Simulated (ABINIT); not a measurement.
Runs of ABINIT 10.8.3 (patched build) on VSe2. The structure is trigonal, space group P-3m1 (No. 164). Conventional cell: a = 3.355 Å, b = 3.355 Å, c = 6.134 Å, α = 90.00°, β = 90.00°, γ = 120.00°. V (site symmetry -3m) has 6 Se at 2.47 Å as nearest neighbours. Se (site symmetry 3m) has 3 V at 2.47 Å as nearest neighbours. 

| task | level | potentials or basis | U | k mesh | cutoff (eV) | double counting (usepawu) | occupation projector (dmatpuopt) | perturbed atom | perturbed element | parameter computed | mesh quality | gap on the mesh (eV) | pressure (GPa) | moment (μB) | largest force (eV/Å) |
| --- | --- | --- | --- | --- | --- | --- | --- | --- | --- | --- | --- | --- | --- | --- | --- |
| Hubbard U by linear response | LDA+U | JTH PAW LDA v2.0 | V d U = 2 eV | 4 × 4 × 2 | 354 | 1 | 3 | 1 | V | U | coarse | none | (a) | 0.99 | 0.10 |
| phonons | PBEsol | PseudoDojo NC SR PBEsol v0.4.1 standard | - | 6 × 6 × 4, shifted | 1061 | - | - | - | - | - | coarse | - | (c) | 0.61 | 0.16 |
| Hubbard U by linear response | LDA+U | JTH PAW LDA v2.0 | V d U = 2 eV | 4 × 4 × 2 | 354 | 1 | 2 | 1 | V | U | coarse | none | (b) | 0.99 | 0.11 |
| single point | PBEsol | PseudoDojo NC SR PBEsol v0.4.1 standard | - | 7 × 7 × 4 | 1061 | - | - | - | - | - | not flagged | none | -2.1 | 0.65 | 0.14 |
| optical spectrum | PBEsol | PseudoDojo NC SR PBEsol v0.4.1 standard | - | 10 × 10 × 6, shifted | 1061 | - | - | - | - | - | not flagged | - | -2.1 | 0.66 | 0.14 |

Alike in all rows: spin collinear, ferromagnetic start; cell as given; smearing fermi-dirac 0.05 eV.

Estimate the missing entries.

(a) -1.8; (b) -1.7; (c) -2.3.

Caveats: some runs use coarse meshes; this functional lacks dispersion, which binds the layers, so the pressure and a relaxed spacing across them are unreliable (some runs); the shifted atom has its images in every cell, so this scalar value isn't converged in cell size and belongs to these projectors alone (some runs); the atoms weren't relaxed first, which shifts response properties (some runs); the mesh is coarse for a metal's response (some runs); this build's spin-polarised response under this functional may be imprecise (some runs); the intraband (Drude) term is left out (some runs); spectra need much finer meshes, so this one isn't converged (some runs).

A k mesh can miss the band edges, and the runs leave out spin-orbit coupling on Se.

A gap of «none» marks a metal or a gap under the smearing width.

Not every run made on this cell is shown here.

Cost: 5 timed runs behind this took 96 s to 23 min of wall time each (median 4.1 min), on 1 to 4 threads or MPI ranks of various Arm Neoverse and Intel Xeon processors. For example: PBEsol single point (3 atoms), 4.1 min on 4 MPI ranks; PBEsol phonon run, 23 min on 4 MPI ranks. Each time covers all that its run computed. The hosts were shared with other jobs.
